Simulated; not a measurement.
# ThAs (Fm-3m) in the unnamed code: further runs

The runs below take ThAs through single point, with PBE.

All numbers are computed with the unnamed code; they aren't measurements. Logs are shortened: lines on timing, memory, paths and dates and some standing lists are left out, and cuts for length are marked.

## (1) The cell of the first run

It takes space group Fm-3m (No. 225, cubic). Conventional cell: a = 5.972 Å, b = 5.972 Å, c = 5.972 Å, α = 90.00°, β = 90.00°, γ = 90.00°. Around Th (site symmetry m-3m) lie 6 As at 2.99 Å. As (site symmetry m-3m) has 6 Th at 2.99 Å as nearest neighbours.

## (2) Single point, PBE (the cell as VASP's run set it)

File input.yaml:

```yaml
crystal:
  lattice:
    - [4.2228417, 0.0, 0.0]
    - [2.11142085, 3.6570881884, 0.0]
    - [2.11142085, 1.2190293961, 3.4479358098]
  atoms:
    - { symbol: Th, position: [0.0, 0.0, 0.0] }
    - { symbol: As, position: [0.5, 0.5, 0.5] }
kpoints:
  mp_grid: { grid: [8, 8, 8] }
scf:
  occupations: { method: gaussian, width: 0.1 }
hamiltonian:
  xc: pbe
  pseudopotentials: { kind: all_electron, lapw: { basis_error: 0.001 } }
output:
  forces: true
  stress: true
  eigenvalues: true
```

Potentials or basis: all-electron LAPW, scalar-relativistic.

Started as:

```console
> dft run input.yaml --threads 2 --pin off --max-ram 6144MiB --backend cpu --events-out ev --progress --plain --runs-dir out
```

The program printed:

```text
Warning: RAYON_NUM_THREADS=2 ignored (pool sized by the plan → 2); use --threads N
LAPW: plane waves up to 7.052 Å⁻¹, error target 1.0e-3 eV per atom; small_component_spin mean_spin; As in spheres of 1.463 Å, 23 of its electrons in bands, Dirac shells []; Th in spheres of 1.523 Å, 30 of its electrons in bands, Dirac shells [] (how accurate: hamiltonian.pseudopotentials.lapw.basis_error, Limitations)
Engine: dft, x86_64-unknown-linux-gnu
Pseudopotentials: kind: all_electron
Pseudopotential: Th, LAPW, valence charge 30, lapw/all_electron/scalar/gaussian/Th, Koelling and Harmon's equation, gaussian nucleus
Pseudopotential: As, LAPW, valence charge 23, lapw/all_electron/scalar/gaussian/As, Koelling and Harmon's equation, gaussian nucleus
Functional definition: PBE
  parameter kappa = 0.804
  parameter beta = 0.06672455060314922
  exchange = pbe_x(kappa = kappa, mu = beta*pi^2/3)
  correlation = pbe_c(beta = beta)
Crystal: 2 atoms, lattice volume = 53.248 Å³
Basis set: ecut = 189.48083019261543 eV, 331 PW (Γ), exchange–correlation at level 2
Bands: 32, of which v1, the nominal top of the filled ones, is band 27 counted from 1 (26 counted from 0)
Symmetry: 48 space group operations
Space group: Fm-3m (ITA 225), of the structure as read, at distance tolerance 3.8e-5 Å
k-points: 29 of 512
Non-local potential: Th, projectors of the file, none
Non-local potential: As, projectors of the file, none
Initial density: superposition of atomic densities (chi_scale 0.1, normalization cell, long waves kept (reshape's long-wave potential 0.00 eV rms))
Initial wavefunctions: plane waves of lowest kinetic energy (no species holds an atomic orbital)
Functional: x = pbe(κ = 0.804, μ = 0.2195149727645171), c = pbe(β = 0.06672455060314922)
iter 1 solved again at ethr=1.04e-3 eV; its pass at ethr=1.00e-1 eV (dr2=5.53e-1 eV) is discarded
SCF iter   1: F=—  HF=-780829.637851 eV  |F-HF|=—  |Δ(HF+E_count)|=         —  Δρ=2.24e-2  dr2=5.53e-1  ethr=1.04e-3  ⟨swp⟩=2.1  Hψ=6008  notcnv=0
preconditioner: auto → Kerker (q_TF=auto, 2.726 Å⁻¹)  [metal: Δε(μ)=0.087 eV  Ē_g=11.466 eV  σ=0.100 eV  W_gap=0.46  n_scr=14 (ndim 8)  ℏωp=19.7 eV  f_vac=0.000  D(μ)=1.80/eV (n_scr^D=14)]
SCF iter   2: F=—  HF=-780829.558998 eV  |F-HF|=—  |Δ(HF+E_count)|=   7.89e-2  Δρ=1.66e-2  dr2=3.30e-1  ethr=1.04e-3  ⟨swp⟩=2.0  Hψ=2911  notcnv=0
preconditioner: auto → none  [insulator: Δε(μ)=0.102 eV  Ē_g=11.530 eV  σ=0.100 eV  W_gap=0.53  n_scr=14 (ndim 8)  ℏωp=19.7 eV  f_vac=0.000  D(μ)=1.79/eV (n_scr^D=14)  ε∞_Penn≈3.9]
SCF iter   3: F=—  HF=-780829.574855 eV  |F-HF|=—  |Δ(HF+E_count)|=   1.59e-2  Δρ=8.79e-3  dr2=8.67e-2  ethr=6.24e-4  ⟨swp⟩=2.8  Hψ=3018  notcnv=0
iter 4 solved again at ethr=1.30e-6 eV; its pass at ethr=1.64e-4 eV (dr2=6.86e-4 eV) is discarded
SCF iter   4: F=—  HF=-780829.502660 eV  |F-HF|=—  |Δ(HF+E_count)|=   7.22e-2  Δρ=1.14e-3  dr2=6.78e-4  ethr=1.30e-6  ⟨swp⟩=2.3  Hψ=4964  notcnv=0
SCF iter   5: F=—  HF=-780829.502083 eV  |F-HF|=—  |Δ(HF+E_count)|=         —  Δρ=3.49e-4  dr2=1.32e-4  ethr=1.28e-6  ⟨swp⟩=3.0  Hψ=2969  notcnv=0
the basis was enlarged: its passes take 56.4 KiB over the memory plan, 2 of 2 planned eigensolver slots
SCF iter   6: F=—  HF=-780829.502108 eV  |F-HF|=—  |Δ(HF+E_count)|=   2.43e-5  Δρ=1.35e-4  dr2=2.07e-5  ethr=2.50e-7  ⟨swp⟩=2.0  Hψ=2864  notcnv=0
SCF iter   7: F=—  HF=-780829.502106 eV  |F-HF|=—  |Δ(HF+E_count)|=   2.05e-6  Δρ=2.01e-5  dr2=3.50e-7  ethr=3.91e-8  ⟨swp⟩=2.0  Hψ=2864  notcnv=0
SCF iter   8: F=-780829.502106 eV  HF=-780829.502106 eV  |F-HF|=1.06e-8  |Δ(HF+E_count)|=   8.48e-8  Δρ=4.16e-6  dr2=7.48e-9  ethr=6.60e-10  ⟨swp⟩=2.1  Hψ=2866  notcnv=0
SCF 1 converged in 8 iterations: F = -780829.502106 eV  dr2 = 7.48e-9
SCF converged after 8 iterations
Free energy (F): -780829.502106 eV
Harris-Foulkes:  -780829.502106 eV  (|F-HF|=1.06e-8)
Internal energy: -780829.492456 eV  (E = F + TS)
E sigma→0 (E₀):  -780829.497281 eV
Entropy (-TS):   -0.009650 eV (-4.825 meV/atom)
Fermi energy:    17.432119 eV
--- Per-component energies (eV) ---
  E_band       = -3288.820998
  E_kinetic    = 921786.792400
  E_xc         = -14722.089503
  E_electrostatic = -1687894.195352  (all electrons and nuclei)
  E_smearing   = -0.009650  (= −TS)
  E_closure    = 0.000000  (closes the sum)
  E_atoms      = -780814.841556  (free atoms, spherical and without spin; not in F)
  Σ components = -780829.502106   (vs F -780829.502106, Δ=0.00e0)
  Basis errors (estimates in eV, not in F): energy 4.9e-4 per atom: plane waves 4.6e-4 (2.6e-4 summed), levels above the bands 5.3e-225, relativity 3.5e-8, radial functions 3.4e-5, core shells 4.7e-7; eigenvalues (radial functions only) 1.2e-6; not estimated: angular momenta, meshes, grids; target (lapw.basis_error) 1.0e-3; muffin-tin radii As 1.463 Å, Th 1.523 Å
--- Forces (eV/Å), atoms counted from 1 ---
  atom   1  Th    -0.00000000     0.00000000     0.00000000
  atom   2  As    -0.00000000    -0.00000000     0.00000000
  max |Σ_I F_I| component: 3.35e-30 eV/Å
--- Stress (GPa, compression-positive) ---
        2.101393      -0.000000      -0.000000
       -0.000000       2.101393      -0.000000
       -0.000000      -0.000000       2.101393
  P = ⅓ Tr σ = 2.1014 GPa (21.014 kbar)
--- Band table (eV; the first three rows and the last of 29) ---
  k-point 0: bands = ["-258.4581", "-167.3063", "-166.2483", "-166.2483", "-166.2483", "-110.6789", "-110.6789", "-110.6789", "-66.8505", "-66.8505", "-66.8505", "-66.8464", "-66.8464", "-22.3753", "-17.7424", "-17.7424", "-17.7233", "-17.7233", "-17.7233", "-0.1244", "-0.1244", "-0.1244", "5.7997", "15.8608", "15.8608", "15.8608", "17.5884", "17.5884", "17.5884", "18.5170", "18.7485", "18.7485"]
  k-point 1: bands = ["-258.4581", "-167.3063", "-166.2483", "-166.2483", "-166.2483", "-110.6789", "-110.6789", "-110.6789", "-66.8504", "-66.8504", "-66.8504", "-66.8464", "-66.8464", "-22.3708", "-17.7425", "-17.7425", "-17.7233", "-17.7232", "-17.7232", "-0.2755", "-0.1315", "-0.1315", "6.0798", "15.0707", "15.4439", "15.4439", "17.4653", "17.7916", "17.7916", "18.9412", "19.0388", "19.0388"]
  k-point 2: bands = ["-258.4581", "-167.3063", "-166.2483", "-166.2483", "-166.2483", "-110.6789", "-110.6789", "-110.6789", "-66.8504", "-66.8504", "-66.8504", "-66.8464", "-66.8464", "-22.3600", "-17.7428", "-17.7428", "-17.7232", "-17.7230", "-17.7230", "-0.6025", "-0.1485", "-0.1485", "6.7538", "13.7487", "14.7454", "14.7454", "17.5331", "18.2606", "18.2606", "19.3636", "19.3636", "19.4490"]
  k-point 28: bands = ["-258.4581", "-167.3063", "-166.2483", "-166.2483", "-166.2483", "-110.6789", "-110.6789", "-110.6789", "-66.8504", "-66.8504", "-66.8504", "-66.8464", "-66.8464", "-22.3369", "-17.7427", "-17.7386", "-17.7229", "-17.7229", "-17.7222", "-0.5649", "-0.5649", "-0.4448", "6.8705", "13.8855", "15.0609", "15.0609", "18.0001", "18.0001", "19.2949", "19.2949", "19.4554", "19.7019"]
```

Run time: 5.7 s. Hardware: 2 threads of Intel Xeon Platinum 8259CL at 2.50GHz (Skylake/Cascade Lake), shared host; peak memory 0.36 GiB.

Results:

```
Free energy            : -780829.5021 eV
Pressure               : 2.1 GPa
Band gap on the k mesh : none (metal or under the smearing width)
```

Caveat: spin-orbit coupling is left out, which moves the levels of the heavy elements.

## (3) Single point, PBE (the cell as VASP's run set it)

Edit input.yaml of step 2 so:

```diff
@@ -11,3 +11,3 @@
 scf:
-  occupations: { method: gaussian, width: 0.1 }
+  occupations: { method: gaussian, width: 0.05 }
 hamiltonian:
```

Potentials or basis: all-electron LAPW, scalar-relativistic.

Started as:

```console
> dft run input.yaml --threads 2 --pin off --max-ram 6144MiB --backend cpu --events-out ev --progress --plain --runs-dir out
```

It took 6.6 s on 2 threads of Intel Xeon Platinum 8259CL at 2.50GHz (Skylake/Cascade Lake), shared host; peak memory 0.33 GiB.

It converged, with:

* Free energy: -780829.4987 eV
* Pressure: 2.1 GPa
* Band gap on the k mesh: none (metal or under the smearing width)

Levels at points of the mesh, in eV from the Fermi level:
| k point | band 24 | band 25 | band 26 | band 27 | band 28 | band 29 |
| --- | --- | --- | --- | --- | --- | --- |
| (0.00, 0.00, 0.00) | -1.56 | -1.56 | -1.56 | 0.17 | 0.17 | 0.17 |
| (0.00, 0.00, -0.50) | -5.19 | -3.36 | -3.36 | 0.92 | 1.46 | 1.46 |
| (0.00, -0.50, -0.50) | -2.06 | -1.92 | -1.55 | -1.55 | 1.72 | 1.80 |

Caveat: spin-orbit coupling is left out, which moves the levels of the heavy elements.
